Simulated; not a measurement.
**A point defect in GaAs**

Method: DFT r2SCAN, scalar-relativistic, plane waves, PAW. Settings: 500 eV cutoff, 2×2×2 k-mesh, shifted by half a step, Gaussian smearing of 0.01 eV, collinear spin in charge 0 alone.

Host crystal, relaxed:

```yaml
crystal:
  lattice:
    - [0.00000, 2.83306, 2.83306]
    - [2.83306, 0.00000, 2.83306]
    - [2.83306, 2.83306, 0.00000]
  atoms:
    - { symbol: Ga, position: [0.00000, 0.00000, 0.00000] }
    - { symbol: As, position: [0.75000, 0.75000, 0.75000] }
```

Supercell of 32 atoms, rows in host cell vectors: -1 -1 3; -1 -1 -1; 3 -1 -1. Atoms relax at the host's cell from a start displaced at random by 0.06 Å near the defect, so other minima may exist. The cell is small, so energies carry finite-size errors of tenths of an eV. The host's Kohn–Sham gap is 0.96 eV. Atoms are taken from and returned to the elements' standard states. Charged cells are corrected for image charges with the computed static dielectric tensor (mean 13.6) and aligned with the host's potential at far atoms (alignment terms reach 0.13 eV; the program doubts the alignment in some charges, where it is up to 0.13 eV). No band-filling term is added, and the Fermi level counts from the host's valence band top.

With moments and this functional the run may sit in a state above the lowest one. Starting moments were lost in some runs.

The defect is a foreign atom on an As site at (0.750, 0.750, 0.750) of the host cell.

```json
{"charge": "0", "E_f at the valence band top (eV)": "2.17", "over the neutral state (eV)": "0.00", "moment (μB)": "0.50", "largest move (Å)": "0.13", "atoms near the site": "3 Ga at 2.56 Å, 1 Ga at 2.59 Å"}
{"charge": "-1", "E_f at the valence band top (eV)": "2.23", "over the neutral state (eV)": "0.06", "moment (μB)": "0.00", "largest move (Å)": "0.08", "atoms near the site": "4 Ga at 2.53 Å"}
```

Among the charges computed the stable one is 0 at the valence band top, changing to -1 at 0.06 eV. In charge 0 the cell has partly filled bands: a level of the defect may be part filled, the carrier may sit in the host's bands, or levels may cross between the k points, so transitions that involve it are doubtful. Fractional moments come from partly filled bands of the small cell.

Q: Which element is it? Judge by the nearest distance in charge 0 and covalent radii.
A. Rb
B. Na
C. Sn
D. Ca
E. Nb

A: C. The nearest neighbour is Ga at 2.56 Å, and the summed covalent radii with Ga are 2.98 Å for Ca, 2.88 Å for Na, 2.86 Å for Nb, 3.42 Å for Rb, 2.61 Å for Sn, so Sn fits best. Bonds can miss such sums by a tenth of an ångström or more.

Cost: 3 runs of about 3.8 core-hours in all, on Arm Neoverse V1 (shared hosts).